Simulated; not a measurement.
A plane-wave DFT run (scalar-relativistic PAW potentials unless the input names others): input and command.

```yaml
crystal:
  lattice:
    - [4.0142466, 0.0, 0.0]
    - [0.0, 4.0142466, 0.0]
    - [0.0, 0.0, 4.0142466]
  atoms:
    - { symbol: Nb, position: [0.0, 0.0, 0.0] }
    - { symbol: Ir, position: [0.0, 0.5, 0.5] }
    - { symbol: Ir, position: [0.5, 0.0, 0.5] }
    - { symbol: Ir, position: [0.5, 0.5, 0.0] }
basis:
  ecutwfc: 420
kpoints:
  mp_grid: { grid: [12, 12, 12] }
hamiltonian:
  xc: pbe
scf:
  occupations: { method: fixed }
  max_iter: 100
output:
  forces: true
  eigenvalues: true
  stress: true
```

```bash
dft run input.yaml --threads 1 --pin off --max-ram 1331MiB --backend cpu --events-out ev --progress --plain --runs-dir out
```

Abridged log:
```
Basis set: ecut = 420 eV, 1237 PW (Γ), exchange–correlation on 54×54×54 points (8 copies of the dense FFT grid, shifted against one another)
Bands: 39, of which v1, the nominal top of the filled ones, is band 32 counted from 1 (31 counted from 0)
Symmetry: 48 space group operations
k-points: 84 of 1728
SCF iter   1: F=—  HF=-40360.140557 eV  |F-HF|=—  |Δ(HF+E_count)|=         —  Δρ=6.82e-3  dr2=2.62e-2  ethr=1.77e-3  ⟨swp⟩=4.2  Hψ=9785  notcnv=0  defer=275
SCF iter   2: F=—  HF=-40360.140579 eV  |F-HF|=—  |Δ(HF+E_count)|=   2.21e-5  Δρ=3.26e-3  dr2=2.30e-3  ethr=4.10e-5  ⟨swp⟩=2.0  Hψ=4936  notcnv=0  defer=404
SCF iter   3: F=—  HF=-40360.140781 eV  |F-HF|=—  |Δ(HF+E_count)|=   2.02e-4  Δρ=1.71e-3  dr2=5.52e-4  ethr=3.60e-6  ⟨swp⟩=2.4  Hψ=4318  notcnv=0  defer=403
SCF iter   4: F=—  HF=-40360.140925 eV  |F-HF|=—  |Δ(HF+E_count)|=   1.44e-4  Δρ=2.13e-4  dr2=1.61e-5  ethr=8.62e-7  ⟨swp⟩=2.3  Hψ=4356  notcnv=0  defer=97
SCF iter   5: F=—  HF=-40360.141011 eV  |F-HF|=—  |Δ(HF+E_count)|=   8.55e-5  Δρ=2.95e-5  dr2=5.55e-7  ethr=2.52e-8  ⟨swp⟩=2.6  Hψ=5170  notcnv=0  defer=97
SCF iter   6: F=-40360.141011 eV  HF=-40360.141011 eV  |F-HF|=6.32e-9  |Δ(HF+E_count)|=   5.18e-8  Δρ=6.02e-6  dr2=2.26e-8  ethr=1.56e-10  ⟨swp⟩=8.9  Hψ=12687  notcnv=0
SCF 1 converged in 6 iterations: F = -40360.141011 eV  dr2 = 2.26e-8
SCF converged after 6 iterations
Free energy (F): -40360.141011 eV
Harris-Foulkes:  -40360.141011 eV  (|F-HF|=6.32e-9)
Internal energy: -40360.141011 eV  (E = F + TS)
E sigma→0 (E₀):  -40360.141011 eV
Fermi energy:    22.804360 eV
--- Forces (eV/Å), atoms counted from 1 ---
  atom   1  Nb     0.00000000     0.00000000     0.00000000
  atom   2  Ir     0.00000000     0.00000000     0.00000000
  atom   3  Ir     0.00000000     0.00000000     0.00000000
  atom   4  Ir     0.00000000     0.00000000     0.00000000
--- Stress (GPa, compression-positive) ---
      -17.608561       0.000000       0.000000
        0.000000     -17.608561       0.000000
        0.000000       0.000000     -17.608561
  P = ⅓ Tr σ = -17.6086 GPa (-176.086 kbar)
```

**Question.** What is wrong with this input?

**Answer.** The fault is fixed occupations on a metal: they fill the same number of bands at every k-point, while the true filling differs from point to point (scf.occupations: {"method": "gaussian", "width": 0.1} → {"method": "fixed"}, the first being the value of the sound run). Setting it back cures it. The run converged all the same, with an energy at zero smearing 67.65 meV/atom above the reference's, pressure -17.61 GPa, largest force 0.000 eV/Å, no gap on the mesh, so convergence alone doesn't show that an input is right. A reference run from the same start on usual settings converged with pressure -18.62 GPa, largest force 0.000 eV/Å, no gap on the mesh.

Of two timed runs behind this (inputs of 4 atoms), the shorter needed 19 s of wall time and the longer 22 s, on one thread (processor not recorded). For example: PBE single point, 19 s. The program was a development build.
